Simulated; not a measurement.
SnAu (Yuanjiangite), 4 atoms in the cell. The structure is hexagonal, space group P6_3/mmc (No. 194). Conventional cell: a = 4.314 Å, b = 4.314 Å, c = 5.512 Å, α = 90.00°, β = 90.00°, γ = 120.00°. Around Au (site symmetry -3m) lie 2 Au at 2.76 Å and 6 Sn at 2.85 Å. Sn (site symmetry -6m2) has 6 Au at 2.85 Å as nearest neighbours. 

- Program: an electronic-structure code
- Task: single point
- Functional: r2SCAN0
- Potentials or basis: built-in PAW
- Cutoff: 500 eV (not typed: the program's choice for these potentials)
- k mesh: 4 × 4 × 3
- Occupations: fermi-dirac, width 0.05 eV
- Spin: no spin polarisation

Potentials or basis: built-in PAW.

Run with:

```bash
$ dft run input.yaml --threads 2 --pin off --max-ram 5632MiB --backend cpu --events-out ev --progress --plain --runs-dir out
```

Hardware: 2 threads of Intel(R) Xeon(R) Platinum 8375C CPU @ 2.90GHz (Ice Lake), on a shared host.

Question: Estimate the wall time of this run.

Answer: Wall time 30 s on 2 threads of Intel(R) Xeon(R) Platinum 8375C CPU @ 2.90GHz (Ice Lake), with other jobs on the host, peak memory 1.6 GiB. Counts: scf iterations 25, plane waves 2247, k points 8, bands 40.
